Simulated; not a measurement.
# Ti2H2Pd (I4/mmm): reference runs

Reference runs on Ti2H2Pd: the cell as given and a disturbed copy.

Everything below comes from runs of the program. Logs are shortened: lines on timing, memory, paths and dates and some standing lists are left out, and cuts for length are marked.

## 1. The structure

The structure is tetragonal, space group I4/mmm (No. 139). Conventional cell: a = 2.859 Å, b = 2.859 Å, c = 12.533 Å, α = 90.00°, β = 90.00°, γ = 90.00°. Pd (site symmetry 4/mmm) has 2 H at 2.33 Å as nearest neighbours. Ti (site symmetry 4mm) has 5 H at 1.93 to 2.05 Å as nearest neighbours. H (site symmetry 4mm) is surrounded by 5 Ti at 1.93 to 2.05 Å.

The cell comes from a database or a generator and needn't be the stable form of this composition.

## 2. Single point, PBE

File input.yaml:

```yaml
crystal:
  lattice:
    - [-1.429498, 1.429498, 6.266405]
    - [1.429498, -1.429498, 6.266405]
    - [1.429498, 1.429498, -6.266405]
  atoms:
    - { symbol: Pd, position: [0.0, 0.0, 0.0] }
    - { symbol: Ti, position: [0.340323, 0.340323, 0.0] }
    - { symbol: Ti, position: [0.659677, 0.659677, 0.0] }
    - { symbol: H, position: [0.813868, 0.813868, 0.0] }
    - { symbol: H, position: [0.186132, 0.186132, 0.0] }
hamiltonian:
  xc: pbe
  pseudopotentials: { kind: paw }
kpoints:
  mp_grid: { grid: [13, 13, 13] }
scf:
  occupations: { method: fermi_dirac, width: 0.05 }
output:
  forces: true
  stress: true
  eigenvalues: true
```

Potentials or basis: built-in PAW.

Started as:

```bash
$ dft run input.yaml --threads 2 --pin off --max-ram 5120MiB --backend cpu --events-out ev --progress --plain --runs-dir out
```

What it wrote:

```text
Warning: RAYON_NUM_THREADS=2 ignored (pool sized by the plan → 2); use --threads N
basis.fft_grid_basis auto: the FFT boxes are laid along the combinations [[1, 0, 1], [0, 1, 1], [0, 0, 1]] of the cell's own vectors, 2.859, 2.859 and 6.584 Å long. The dense box has 20×20×45 points. Along the cell's own vectors, as sized, it would have 45×45×45, 5.06 times as many. Of the 16 symmetry operations that the crystal satisfies within crystal.symmetry.tolerance (time reversal apart; of a slab, those that keep its plane) the dense box along the cell's own vectors carries 16, and the one as laid loses 12 of those. basis.fft_grid_basis: typed keeps the cell's own vectors: state it where this run's energies or levels are differenced outside the engine with another run's, or held beside a run that keeps those vectors.
Engine: dft, x86_64-unknown-linux-gnu
Pseudopotentials: kind: paw
Pseudopotential: Pd, paw, valence charge 18, recommended cutoff 420 eV (normal), Pd.paw
Pseudopotential: Ti, paw, valence charge 12, recommended cutoff 420 eV (normal), Ti.paw
Pseudopotential: H, paw, valence charge 1, recommended cutoff 420 eV (normal), H.paw
Functional definition: PBE
  parameter kappa = 0.804
  parameter beta = 0.06672455060314922
  exchange = pbe_x(kappa = kappa, mu = beta*pi^2/3)
  correlation = pbe_c(beta = beta)
Crystal: 5 atoms, lattice volume = 51.221 Å³
Basis set: ecut = 420 eV, 985 PW (Γ), FFT grids on a1+a3, a2+a3, a3, exchange–correlation on 40×40×90 points (8 copies of the dense FFT grid, shifted against one another)
Bands: 27, of which v1, the nominal top of the filled ones, is band 22 counted from 1 (21 counted from 0)
Symmetry: 16 space group operations
Space group: I4/mmm (ITA 139), of the structure as read, at distance tolerance 3.7e-5 Å
k-points: 196 of 2197
Non-local potential: Pd, projectors of the file, l = 0: 2, l = 1: 2, l = 2: 2, l = 3: 1
Non-local potential: Ti, projectors of the file, l = 0: 3, l = 1: 2, l = 2: 3, l = 3: 1
Non-local potential: H, projectors of the file, l = 0: 2, l = 1: 1
PAW form: soft (Blöchl's): semilocal exchange-correlation on the pseudo side does not see the compensation charge
PAW one-centre angular grid: Pd, 590 points (default); XC on 64 Gauss nodes
PAW one-centre angular grid: Ti, 590 points (default); XC on 64 Gauss nodes
PAW one-centre angular grid: H, 110 points (default); XC on 64 Gauss nodes
Initial density: superposition of atomic densities (neutral atoms: chi_scale 0, normalization atom), corrected by the library's trained network
Initial wavefunctions: pseudopotential atomic-orbital guess
Functional: x = pbe(κ = 0.804, μ = 0.2195149727645171), c = pbe(β = 0.06672455060314922)
SCF iter   1: F=—  HF=-12006.357369 eV  |F-HF|=—  |Δ(HF+E_count)|=         —  Δρ=5.43e-3  dr2=1.42e-2  ethr=1.77e-3  ⟨swp⟩=4.2  Hψ=18242  notcnv=0
preconditioner: auto → Kerker (q_TF=auto, 2.660 Å⁻¹)  [metal: Δε(μ)=0.011 eV  Ē_g=4.779 eV  σ=0.050 eV  W_gap=0.05  n_scr=12 (ndim 8)  ℏωp=23.2 eV  f_vac=0.000  D(μ)=3.51/eV (n_scr^D=42)]
SCF iter   2: F=—  HF=-12006.358373 eV  |F-HF|=—  |Δ(HF+E_count)|=   1.00e-3  Δρ=2.80e-3  dr2=3.87e-3  ethr=3.22e-5  ⟨swp⟩=2.0  Hψ=7914  notcnv=0
SCF iter   3: F=—  HF=-12006.358373 eV  |F-HF|=—  |Δ(HF+E_count)|=   6.69e-7  Δρ=9.40e-4  dr2=5.63e-4  ethr=8.79e-6  ⟨swp⟩=2.0  Hψ=5691  notcnv=0
SCF iter   4: F=—  HF=-12006.358260 eV  |F-HF|=—  |Δ(HF+E_count)|=   1.13e-4  Δρ=1.98e-4  dr2=3.39e-5  ethr=1.28e-6  ⟨swp⟩=2.0  Hψ=7048  notcnv=0
SCF iter   5: F=—  HF=-12006.358247 eV  |F-HF|=—  |Δ(HF+E_count)|=   1.32e-5  Δρ=4.48e-5  dr2=2.13e-6  ethr=7.70e-8  ⟨swp⟩=2.2  Hψ=6604  notcnv=0
SCF iter   6: F=—  HF=-12006.358247 eV  |F-HF|=—  |Δ(HF+E_count)|=   1.68e-7  Δρ=1.22e-5  dr2=1.87e-7  ethr=4.85e-9  ⟨swp⟩=2.3  Hψ=7077  notcnv=0
SCF iter   7: F=-12006.358247 eV  HF=-12006.358247 eV  |F-HF|=2.45e-8  |Δ(HF+E_count)|=   3.34e-8  Δρ=4.31e-6  dr2=2.69e-8  ethr=2.27e-10  ⟨swp⟩=4.0  Hψ=15897  notcnv=0
SCF 1 converged in 7 iterations: F = -12006.358247 eV  dr2 = 2.69e-8
SCF converged after 7 iterations
Free energy (F): -12006.358247 eV
Harris-Foulkes:  -12006.358247 eV  (|F-HF|=2.45e-8)
Internal energy: -12006.329523 eV  (E = F + TS)
E sigma→0 (E₀):  -12006.343885 eV
Entropy (-TS):   -0.028724 eV (-5.745 meV/atom)
Fermi energy:    15.624309 eV
--- Per-component energies (eV) ---
  E_band       = -475.247310
  E_kinetic    = 1090.036238
  E_local      = -3727.942872  (includes V_loc(G=0)·N_el)
  E_nonlocal   = 234.476982
  E_hartree    = 1541.799143
  E_xc         = -384.651024
  E_vxc        = -482.977554  (∫ρ·V_xc dr)
  E_paw        = -5846.265515  (= ΣΔE_a)
  E_vpaw       = -672.432744  (= ΣTr[D̂ρ^β])
  E_aug_tail   = -0.001980  (compensation charges beyond the density's cutoff)
  E_ewald      = -4913.780496
  E_smearing   = -0.028724  (= −TS)
  E_closure    = 0.000000  (closes the sum)
  Σ components = -12006.358247   (vs F -12006.358247, Δ=0.00e0)
--- Forces (eV/Å), atoms counted from 1 ---
  atom   1  Pd    -0.00000000     0.00000000     0.00000000
  atom   2  Ti     0.00000000    -0.00000000     0.03144618
  atom   3  Ti     0.00000000    -0.00000000    -0.03144618
  atom   4  H      0.00000000     0.00000000     0.00470705
  atom   5  H      0.00000000    -0.00000000    -0.00470705
  max |Σ_I F_I| component: 1.13e-17 eV/Å
--- Stress (GPa, compression-positive) ---
       -0.935687       0.000000       0.000000
        0.000000      -0.935687      -0.000000
       -0.000000       0.000000      -0.720858
  P = ⅓ Tr σ = -0.8641 GPa (-8.641 kbar)
--- Band table (eV; the first three rows and the last of 196) ---
  k-point 0: bands = ["-69.1184", "-41.2282", "-41.1759", "-34.8879", "-34.7371", "-34.7371", "-17.6404", "-17.3668", "-17.2858", "-17.2858", "-17.2148", "-17.2148", "6.2089", "8.6586", "10.3414", "11.1202", "13.1324", "13.1324", "13.1549", "14.0833", "14.1862", "15.3552", "16.4025", "16.5483", "17.2499", "17.2499", "18.1304"]
  k-point 1: bands = ["-69.1172", "-41.2208", "-41.1713", "-34.8865", "-34.7448", "-34.7445", "-17.6301", "-17.3833", "-17.3092", "-17.2916", "-17.2439", "-17.2352", "6.4370", "8.8494", "10.5531", "11.2422", "12.9798", "13.0100", "13.0959", "13.9345", "14.3404", "15.4704", "16.0035", "16.5513", "17.1637", "17.6965", "17.8972"]
  k-point 2: bands = ["-69.1138", "-41.2002", "-41.1586", "-34.8825", "-34.7660", "-34.7651", "-17.6041", "-17.4271", "-17.3739", "-17.3185", "-17.3069", "-17.2912", "7.0571", "9.3283", "11.1345", "11.6039", "12.6233", "12.6496", "12.9773", "13.5340", "14.6463", "15.8048", "15.8108", "16.6624", "17.0107", "17.2163", "17.5016"]
  k-point 195: bands = ["-69.1178", "-41.2251", "-41.1730", "-34.8872", "-34.7453", "-34.7364", "-17.6250", "-17.3877", "-17.3022", "-17.2819", "-17.2410", "-17.2141", "6.7555", "8.0391", "10.2657", "11.1610", "13.0172", "13.1544", "13.7133", "14.0064", "14.4916", "15.1826", "15.8794", "16.8628", "16.9351", "17.3486", "18.1764"]
```

Run time: 4.3 s. Hardware: 2 threads of AMD EPYC 7B13 (Zen 3), shared host; peak memory 0.55 GiB.

Results:

| Item | Value |
| --- | --- |
| Free energy | -12006.3582 eV |
| Pressure | -0.9 GPa |
| Largest force | 0.031 eV/Å |
| Band gap on the k mesh | none (metal or under the smearing width) |

Forces on the atoms (eV/Å):
```
Pd   0.000  0.000  0.000
Ti   0.000  0.000  0.031
Ti   0.000  0.000 -0.031
H    0.000  0.000  0.005
H    0.000  0.000 -0.005
```

## 3. Single point, PBE (atoms moved at random, drawn with an rms of 0.05 Å)

File input.yaml:

```yaml
crystal:
  lattice:
    - [-1.429498, 1.429498, 6.266405]
    - [1.429498, -1.429498, 6.266405]
    - [1.429498, 1.429498, -6.266405]
  atoms:
    - { symbol: Pd, position: [0.014251, -0.005987, 0.005063] }
    - { symbol: Ti, position: [0.350238, 0.348895, 0.016797] }
    - { symbol: Ti, position: [0.668562, 0.651427, 0.00677] }
    - { symbol: H, position: [0.827346, 0.819684, 0.020562] }
    - { symbol: H, position: [0.184598, 0.164461, -0.01879] }
hamiltonian:
  xc: pbe
  pseudopotentials: { kind: paw }
kpoints:
  mp_grid: { grid: [13, 13, 13] }
scf:
  occupations: { method: fermi_dirac, width: 0.05 }
output:
  forces: true
  stress: true
  eigenvalues: true
```

Potentials or basis: built-in PAW.

Started as:

```bash
$ dft run input.yaml --threads 2 --pin off --max-ram 5120MiB --backend cpu --events-out ev --progress --plain --runs-dir out
```

What it wrote:

```text
Warning: RAYON_NUM_THREADS=2 ignored (pool sized by the plan → 2); use --threads N
basis.fft_grid_basis auto: the FFT boxes are laid along the combinations [[1, 0, 1], [0, 1, 1], [0, 0, 1]] of the cell's own vectors, 2.859, 2.859 and 6.584 Å long. The dense box has 20×20×45 points. Along the cell's own vectors, as sized, it would have 45×45×45, 5.06 times as many. basis.fft_grid_basis: typed keeps the cell's own vectors: state it where this run's energies or levels are differenced outside the engine with another run's, or held beside a run that keeps those vectors.
[... 10 set-up lines as earlier in the session ...]
Crystal: 5 atoms, lattice volume = 51.221 Å³
Basis set: ecut = 420 eV, 985 PW (Γ), FFT grids on a1+a3, a2+a3, a3, exchange–correlation on 40×40×90 points (8 copies of the dense FFT grid, shifted against one another)
Bands: 27, of which v1, the nominal top of the filled ones, is band 22 counted from 1 (21 counted from 0)
Symmetry: 1 space group operations
Space group: P1 (ITA 1), of the structure as read, at distance tolerance 3.7e-5 Å
k-points: 1099 of 2197 (time reversal used)
[... 10 set-up lines as earlier in the session ...]
SCF iter   1: F=—  HF=-12006.338241 eV  |F-HF|=—  |Δ(HF+E_count)|=         —  Δρ=6.05e-3  dr2=2.18e-2  ethr=1.77e-3  ⟨swp⟩=4.0  Hψ=102013  notcnv=0
preconditioner: auto → Kerker (q_TF=auto, 2.660 Å⁻¹)  [metal: Δε(μ)=0.001 eV  Ē_g=4.798 eV  σ=0.050 eV  W_gap=0.00  n_scr=12 (ndim 8)  ℏωp=23.2 eV  f_vac=0.000  D(μ)=3.55/eV (n_scr^D=42)]
SCF iter   2: F=—  HF=-12006.338713 eV  |F-HF|=—  |Δ(HF+E_count)|=   4.72e-4  Δρ=2.91e-3  dr2=5.00e-3  ethr=4.95e-5  ⟨swp⟩=1.7  Hψ=40928  notcnv=0
SCF iter   3: F=—  HF=-12006.338688 eV  |F-HF|=—  |Δ(HF+E_count)|=   2.51e-5  Δρ=9.52e-4  dr2=6.19e-4  ethr=1.14e-5  ⟨swp⟩=1.7  Hψ=30974  notcnv=0
SCF iter   4: F=—  HF=-12006.338592 eV  |F-HF|=—  |Δ(HF+E_count)|=   9.55e-5  Δρ=1.85e-4  dr2=1.90e-5  ethr=1.41e-6  ⟨swp⟩=2.0  Hψ=39943  notcnv=0
SCF iter   5: F=—  HF=-12006.338515 eV  |F-HF|=—  |Δ(HF+E_count)|=   7.73e-5  Δρ=4.04e-5  dr2=7.42e-7  ethr=4.31e-8  ⟨swp⟩=2.0  Hψ=40574  notcnv=0
SCF iter   6: F=-12006.338515 eV  HF=-12006.338515 eV  |F-HF|=3.56e-8  |Δ(HF+E_count)|=   1.80e-8  Δρ=1.25e-5  dr2=7.80e-8  ethr=2.27e-10  ⟨swp⟩=5.1  Hψ=116102  notcnv=0
SCF 1 converged in 6 iterations: F = -12006.338515 eV  dr2 = 7.80e-8
SCF converged after 6 iterations
Free energy (F): -12006.338515 eV
Harris-Foulkes:  -12006.338515 eV  (|F-HF|=3.56e-8)
Internal energy: -12006.309416 eV  (E = F + TS)
E sigma→0 (E₀):  -12006.323966 eV
Entropy (-TS):   -0.029099 eV (-5.820 meV/atom)
Fermi energy:    15.638579 eV
--- Per-component energies (eV) ---
  E_band       = -475.487755
  E_kinetic    = 1089.923531
  E_local      = -3759.057942  (includes V_loc(G=0)·N_el)
  E_nonlocal   = 234.466861
  E_hartree    = 1557.287124
  E_xc         = -384.637493
  E_vxc        = -482.963822  (∫ρ·V_xc dr)
  E_paw        = -5846.251015  (= ΣΔE_a)
  E_vpaw       = -672.421385  (= ΣTr[D̂ρ^β])
  E_aug_tail   = -0.001931  (compensation charges beyond the density's cutoff)
  E_ewald      = -4898.038552
  E_smearing   = -0.029099  (= −TS)
  E_closure    = 0.000000  (closes the sum)
  Σ components = -12006.338515   (vs F -12006.338515, Δ=0.00e0)
--- Forces (eV/Å), atoms counted from 1 ---
  atom   1  Pd     0.07229105    -0.01326871    -0.21255375
  atom   2  Ti    -0.16316911     0.03574835    -0.20070418
  atom   3  Ti    -0.06574644    -0.08191826     0.35460794
  atom   4  H     -0.01462083    -0.04236136    -0.08010884
  atom   5  H      0.17124637     0.10179987     0.13870464
  max |Σ_I F_I| component: 5.42e-5 eV/Å
--- Stress (GPa, compression-positive) ---
       -0.719497       0.091950       0.024454
        0.091950      -0.699907      -0.086217
        0.024453      -0.086217      -1.038640
  P = ⅓ Tr σ = -0.8193 GPa (-8.193 kbar)
--- Band table (eV; the first three rows and the last of 1099) ---
  k-point 0: bands = ["-69.1646", "-41.2088", "-41.1599", "-34.9321", "-34.7858", "-34.7854", "-17.6104", "-17.3576", "-17.2635", "-17.2632", "-17.2004", "-17.2003", "6.2418", "8.7176", "10.2770", "11.0477", "13.0691", "13.0695", "13.1322", "14.0204", "14.2490", "15.3531", "16.4621", "16.5951", "17.3291", "17.3317", "18.1047"]
  k-point 1: bands = ["-69.1633", "-41.2017", "-41.1550", "-34.9307", "-34.7935", "-34.7929", "-17.6001", "-17.3692", "-17.2865", "-17.2744", "-17.2291", "-17.2208", "6.4701", "8.9085", "10.4873", "11.1701", "12.9173", "12.9495", "13.0811", "13.8696", "14.4058", "15.4695", "16.1087", "16.5169", "17.2429", "17.7758", "17.9367"]
  k-point 2: bands = ["-69.1599", "-41.1820", "-41.1414", "-34.9269", "-34.8146", "-34.8136", "-17.5738", "-17.4052", "-17.3505", "-17.3067", "-17.2947", "-17.2773", "7.0908", "9.3891", "11.0655", "11.5329", "12.5782", "12.5889", "12.9632", "13.4676", "14.7231", "15.8061", "15.8824", "16.6362", "17.0827", "17.2704", "17.5390"]
  k-point 1098: bands = ["-69.1529", "-41.1394", "-41.1149", "-34.9187", "-34.9083", "-34.8058", "-17.6487", "-17.6384", "-17.4324", "-17.3720", "-17.2948", "-17.2731", "8.7583", "9.9983", "11.3476", "11.6462", "12.2737", "12.5978", "12.9266", "13.8335", "14.6559", "15.4856", "15.8490", "16.4772", "16.9664", "17.2928", "17.9878"]
```

Wall time 39 s (2 threads of AMD EPYC 7B13 (Zen 3), shared host); peak memory 1.4 GiB.

What came out:

- Free energy: -12006.3385 eV
- Pressure: -0.8 GPa
- Largest force: 0.370 eV/Å
- Band gap on the k mesh: none (metal or under the smearing width)

Forces on the atoms (eV/Å):
```
Pd   0.072 -0.013 -0.213
Ti  -0.163  0.036 -0.201
Ti  -0.066 -0.082  0.355
H   -0.015 -0.042 -0.080
H    0.171  0.102  0.139
```

Stress tensor (GPa, compression positive):
```
-0.72  0.09  0.02
 0.09 -0.70 -0.09
 0.02 -0.09 -1.04
```
